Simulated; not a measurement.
# SrGaSnH (P3m1): reference runs

Aim: a first look at SrGaSnH with PBE, on the cell as given and on a disturbed one.

All numbers are computed with an electronic-structure code; they aren't measurements. Logs are shortened: lines on timing, memory, paths and dates and some standing lists are left out, and cuts for length are marked.

## 1. The crystal as given

It takes space group P3m1 (No. 156, trigonal). Conventional cell: a = 4.483 Å, b = 4.483 Å, c = 5.191 Å, α = 90.00°, β = 90.00°, γ = 120.00°. Around Sn (site symmetry 3m) lie 3 Ga at 2.70 Å. Sr (site symmetry 3m) has 3 H at 2.61 Å as nearest neighbours. Ga (site symmetry 3m) is surrounded by 1 H at 1.74 Å. H (site symmetry 3m) has 1 Ga at 1.74 Å as nearest neighbours.

## 2. Single point, PBE

Contents of input.yaml:

```yaml
crystal:
  lattice:
    - [4.4829, 0.0, 0.0]
    - [-2.24145, 3.8823052826, 0.0]
    - [0.0, 0.0, 5.1912]
  atoms:
    - { symbol: Sn, position: [0.3333333333, 0.6666666667, 0.4521] }
    - { symbol: Sr, position: [0.0, 0.0, 0.0] }
    - { symbol: Ga, position: [0.6666666667, 0.3333333333, 0.6006] }
    - { symbol: H, position: [0.6666666667, 0.3333333333, 0.9366] }
hamiltonian:
  xc: pbe
  pseudopotentials: { kind: paw }
kpoints:
  mp_grid: { grid: [7, 7, 5] }
scf:
  occupations: { method: fermi_dirac, width: 0.05 }
output:
  forces: true
  stress: true
  eigenvalues: true
```

Potentials or basis: built-in PAW.

The run is started by

```sh
dft run input.yaml --threads 2 --pin off --max-ram 5120MiB --backend cpu --events-out ev --progress --plain --runs-dir out
```

What it wrote:

```text
Warning: RAYON_NUM_THREADS=2 ignored (pool sized by the plan → 2); use --threads N
Engine: dft, x86_64-unknown-linux-gnu
Pseudopotentials: kind: paw
Pseudopotential: Sn, paw, valence charge 14, recommended cutoff 420 eV (normal), Sn.paw
Pseudopotential: Sr, paw, valence charge 10, recommended cutoff 420 eV (normal), Sr.paw
Pseudopotential: Ga, paw, valence charge 13, recommended cutoff 420 eV (normal), Ga.paw
Pseudopotential: H, paw, valence charge 1, recommended cutoff 420 eV (normal), H.paw
Functional definition: PBE
  parameter kappa = 0.804
  parameter beta = 0.06672455060314922
  exchange = pbe_x(kappa = kappa, mu = beta*pi^2/3)
  correlation = pbe_c(beta = beta)
Crystal: 4 atoms, lattice volume = 90.348 Å³
Basis set: ecut = 420 eV, 1811 PW (Γ), exchange–correlation on 60×60×72 points (8 copies of the dense FFT grid, shifted against one another)
Bands: 23, of which v1, the nominal top of the filled ones, is band 19 counted from 1 (18 counted from 0)
Symmetry: 6 space group operations
Space group: P3m1 (ITA 156), of the structure as read, at distance tolerance 4.5e-5 Å
k-points: 32 of 245 (time reversal used)
Non-local potential: Sn, projectors of the file, l = 0: 2, l = 1: 2, l = 2: 2, l = 3: 2
Non-local potential: Sr, projectors of the file, l = 0: 3, l = 1: 2, l = 2: 2
Non-local potential: Ga, projectors of the file, l = 0: 2, l = 1: 2, l = 2: 3, l = 3: 1
Non-local potential: H, projectors of the file, l = 0: 2, l = 1: 1
PAW form: soft (Blöchl's): semilocal exchange-correlation on the pseudo side does not see the compensation charge
PAW one-centre angular grid: Sn, 590 points (default); XC on 64 Gauss nodes
PAW one-centre angular grid: Sr, 110 points (default); XC on 64 Gauss nodes
PAW one-centre angular grid: Ga, 590 points (default); XC on 64 Gauss nodes
PAW one-centre angular grid: H, 110 points (default); XC on 64 Gauss nodes
Initial density: superposition of atomic densities (neutral atoms: chi_scale 0, normalization atom), corrected by the library's trained network
Initial wavefunctions: pseudopotential atomic-orbital guess
Functional: x = pbe(κ = 0.804, μ = 0.2195149727645171), c = pbe(β = 0.06672455060314922)
SCF iter   1: F=—  HF=-13369.134512 eV  |F-HF|=—  |Δ(HF+E_count)|=         —  Δρ=1.99e-3  dr2=4.56e-3  ethr=1.77e-3  ⟨swp⟩=7.8  Hψ=4097  notcnv=0
preconditioner: auto → Resta (q_TF=auto, 2.362 Å⁻¹)  ε∞=3.0  [insulator: Δε(μ)=0.509 eV  Ē_g=16.601 eV  σ=0.050 eV  W_gap=0.99  n_scr=20 (ndim 8)  ℏωp=23.4 eV  f_vac=0.000  D(μ)=0.01/eV (n_scr^D=0)  ε∞_Penn≈3.0]
SCF iter   2: F=—  HF=-13369.134241 eV  |F-HF|=—  |Δ(HF+E_count)|=   2.71e-4  Δρ=1.26e-3  dr2=1.78e-3  ethr=1.20e-5  ⟨swp⟩=2.0  Hψ=1521  notcnv=0
SCF iter   3: F=—  HF=-13369.134301 eV  |F-HF|=—  |Δ(HF+E_count)|=   5.97e-5  Δρ=5.37e-4  dr2=3.05e-4  ethr=4.68e-6  ⟨swp⟩=2.0  Hψ=1056  notcnv=0
SCF iter   4: F=—  HF=-13369.134214 eV  |F-HF|=—  |Δ(HF+E_count)|=   8.67e-5  Δρ=1.87e-4  dr2=4.26e-5  ethr=8.03e-7  ⟨swp⟩=2.0  Hψ=1043  notcnv=0
SCF iter   5: F=—  HF=-13369.134206 eV  |F-HF|=—  |Δ(HF+E_count)|=   7.60e-6  Δρ=9.91e-5  dr2=1.07e-5  ethr=1.12e-7  ⟨swp⟩=2.0  Hψ=1312  notcnv=0
SCF iter   6: F=—  HF=-13369.134206 eV  |F-HF|=—  |Δ(HF+E_count)|=   4.06e-7  Δρ=1.93e-5  dr2=3.91e-7  ethr=2.81e-8  ⟨swp⟩=2.0  Hψ=1056  notcnv=0
SCF iter   7: F=-13369.134206 eV  HF=-13369.134206 eV  |F-HF|=2.11e-9  |Δ(HF+E_count)|=   3.55e-7  Δρ=5.45e-6  dr2=2.97e-8  ethr=2.63e-10  ⟨swp⟩=7.8  Hψ=3652  notcnv=0
SCF 1 converged in 7 iterations: F = -13369.134206 eV  dr2 = 2.97e-8
SCF converged after 7 iterations
Free energy (F): -13369.134206 eV
Harris-Foulkes:  -13369.134206 eV  (|F-HF|=2.11e-9)
Internal energy: -13369.134047 eV  (E = F + TS)
E sigma→0 (E₀):  -13369.134126 eV
Entropy (-TS):   -0.000159 eV (-0.040 meV/atom)
Fermi energy:    8.594691 eV
--- Per-component energies (eV) ---
  E_band       = -261.068466
  E_kinetic    = 561.256216
  E_local      = -3926.596694  (includes V_loc(G=0)·N_el)
  E_nonlocal   = 594.017374
  E_hartree    = 1823.151942
  E_xc         = -633.809620
  E_vxc        = -327.760553  (∫ρ·V_xc dr)
  E_paw        = -8820.577032  (= ΣΔE_a)
  E_vpaw       = -808.295103  (= ΣTr[D̂ρ^β])
  E_aug_tail   = -0.001293  (compensation charges beyond the density's cutoff)
  E_ewald      = -2966.574939
  E_smearing   = -0.000159  (= −TS)
  E_closure    = -0.000000  (closes the sum)
  Σ components = -13369.134206   (vs F -13369.134206, Δ=0.00e0)
--- Forces (eV/Å), atoms counted from 1 ---
  atom   1  Sn    -0.00000000     0.00000000     0.00936789
  atom   2  Sr     0.00000000    -0.00000000    -0.01228277
  atom   3  Ga     0.00000000    -0.00000000    -0.01110691
  atom   4  H     -0.00000000     0.00000000     0.01400699
  max |Σ_I F_I| component: 1.48e-5 eV/Å
--- Stress (GPa, compression-positive) ---
        0.063258       0.000000       0.000000
       -0.000000       0.063258      -0.000000
        0.000000      -0.000000      -0.142231
  P = ⅓ Tr σ = -0.0052 GPa (-0.052 kbar)
--- Band table (eV; the first three rows and the last of 32) ---
  k-point 0: bands = ["-27.4752", "-12.6305", "-12.6305", "-12.5560", "-12.5560", "-12.5429", "-9.5519", "-9.4298", "-9.4298", "-6.6102", "-6.5507", "-6.5507", "-6.5219", "-6.5219", "-1.3456", "3.5327", "6.4755", "7.8475", "7.8475", "9.1153", "11.3526", "11.3526", "11.7388"]
  k-point 1: bands = ["-27.4750", "-12.6304", "-12.6304", "-12.5563", "-12.5563", "-12.5424", "-9.5627", "-9.4291", "-9.4291", "-6.6089", "-6.5510", "-6.5510", "-6.5219", "-6.5219", "-1.1935", "2.9775", "6.9826", "8.0032", "8.0032", "9.2587", "10.6334", "10.6334", "11.6396"]
  k-point 2: bands = ["-27.4748", "-12.6302", "-12.6302", "-12.5569", "-12.5569", "-12.5416", "-9.5800", "-9.4278", "-9.4278", "-6.6067", "-6.5515", "-6.5515", "-6.5218", "-6.5218", "-0.8943", "2.2108", "7.8299", "8.3517", "8.3517", "9.0268", "9.9494", "9.9494", "11.0885"]
  k-point 31: bands = ["-27.4688", "-12.6296", "-12.6254", "-12.5602", "-12.5572", "-12.5352", "-9.5448", "-9.5308", "-9.4927", "-6.5903", "-6.5627", "-6.5445", "-6.5234", "-6.5157", "0.8563", "1.7428", "4.3176", "5.5393", "6.8671", "10.3054", "11.4164", "11.8472", "12.3110"]
```

It took 6.3 s on 2 threads of Intel Xeon at 2.70GHz, shared host; peak memory 0.39 GiB.

What came out:

- Free energy: -13369.1342 eV
- Pressure: 0.0 GPa
- Largest force: 0.014 eV/Å
- Band gap on the k mesh: 0.52 eV, indirect (least direct gap 0.68 eV)

Forces in eV/Å, atoms in the order of the input:
```
Sn   0.000  0.000  0.009
Sr   0.000  0.000 -0.012
Ga   0.000  0.000 -0.011
H    0.000  0.000  0.014
```

Caveat: odd divisions of the mesh miss points on the zone boundary, where band edges often lie, so the gap on the mesh can be too wide; spin-orbit coupling is left out, which moves the levels of the heavy elements. A hybrid or GW would open this gap; PBE tends to underestimate it.

## 3. Single point, PBE (atoms moved at random, drawn with an rms of 0.05 Å)

Contents of input.yaml:

```yaml
crystal:
  lattice:
    - [4.4829, 0.0, 0.0]
    - [-2.24145, 3.8823052826, 0.0]
    - [0.0, 0.0, 5.1912]
  atoms:
    - { symbol: Sn, position: [0.330377, 0.68411, 0.455375] }
    - { symbol: Sr, position: [0.000165, -0.005623, 0.004493] }
    - { symbol: Ga, position: [0.652347, 0.330905, 0.598385] }
    - { symbol: H, position: [0.659862, 0.340306, 0.932695] }
hamiltonian:
  xc: pbe
  pseudopotentials: { kind: paw }
kpoints:
  mp_grid: { grid: [7, 7, 5] }
scf:
  occupations: { method: fermi_dirac, width: 0.05 }
output:
  forces: true
  stress: true
  eigenvalues: true
```

Potentials or basis: built-in PAW.

The run is started by

```sh
dft run input.yaml --threads 2 --pin off --max-ram 5120MiB --backend cpu --events-out ev --progress --plain --runs-dir out
```

What it wrote:

```text
Warning: RAYON_NUM_THREADS=2 ignored (pool sized by the plan → 2); use --threads N
[... 11 set-up lines as earlier in the session ...]
Crystal: 4 atoms, lattice volume = 90.348 Å³
[... 50 lines left out ...]
  atom   1  Sn     0.03160671    -0.60996802    -0.07827621
  atom   2  Sr    -0.15183625     0.10093320    -0.05536218
  atom   3  Ga     0.09850508     0.52831172     0.05827095
  atom   4  H      0.02171999    -0.01927257     0.07535575
  max |Σ_I F_I| component: 1.17e-5 eV/Å
--- Stress (GPa, compression-positive) ---
       -0.311890       0.005934      -0.010507
        0.005934       0.860538       0.507967
       -0.010507       0.507967       0.108660
  P = ⅓ Tr σ = 0.2191 GPa (2.191 kbar)
--- Band table (eV; the first three rows and the last of 123) ---
  k-point 0: bands = ["-27.4758", "-12.6396", "-12.6316", "-12.5589", "-12.5542", "-12.5427", "-9.5528", "-9.4300", "-9.4276", "-6.6261", "-6.5709", "-6.5628", "-6.5378", "-6.5352", "-1.3724", "3.5470", "6.5178", "7.7088", "7.9835", "9.0578", "11.1327", "11.5259", "11.7684"]
  k-point 1: bands = ["-27.4757", "-12.6394", "-12.6315", "-12.5593", "-12.5546", "-12.5422", "-9.5638", "-9.4291", "-9.4270", "-6.6248", "-6.5712", "-6.5632", "-6.5378", "-6.5351", "-1.2223", "2.9986", "7.0105", "7.8578", "8.1394", "9.2110", "10.4833", "10.7722", "11.5808"]
  k-point 2: bands = ["-27.4754", "-12.6393", "-12.6313", "-12.5598", "-12.5552", "-12.5414", "-9.5813", "-9.4277", "-9.4259", "-6.6226", "-6.5716", "-6.5638", "-6.5376", "-6.5351", "-0.9286", "2.2404", "7.8350", "8.1804", "8.4895", "9.0022", "9.8542", "10.0900", "11.0788"]
  k-point 122: bands = ["-27.4708", "-12.6351", "-12.6313", "-12.5594", "-12.5583", "-12.5367", "-9.5404", "-9.5325", "-9.4612", "-6.6133", "-6.5758", "-6.5588", "-6.5394", "-6.5325", "-0.0145", "2.4493", "4.8533", "6.0099", "7.2044", "9.9700", "10.5319", "11.2905", "12.1197"]
```

It took 22 s on 2 threads of Intel Xeon at 2.70GHz, shared host; peak memory 0.52 GiB.

What came out:

| Property | Result |
| --- | --- |
| Free energy | -13369.1026 eV |
| Pressure | 0.2 GPa |
| Largest force | 0.616 eV/Å |
| Band gap on the k mesh | 0.32 eV, indirect (least direct gap 0.51 eV) |

Forces in eV/Å, atoms in the order of the input:
```
Sn   0.032 -0.610 -0.078
Sr  -0.152  0.101 -0.055
Ga   0.099  0.528  0.058
H    0.022 -0.019  0.075
```

Levels at points of the mesh, in eV from the valence-band top:
```csv
k point,band 16,band 17,band 18,band 19,band 20,band 21,band 22,band 23
"(0.00, 0.00, 0.00)",-4.94,-1.97,-0.78,-0.51,0.57,2.64,3.04,3.28
```

Caveat: odd divisions of the mesh miss points on the zone boundary, where band edges often lie, so the gap on the mesh can be too wide; spin-orbit coupling is left out, which moves the levels of the heavy elements. A k mesh can miss the band edges.
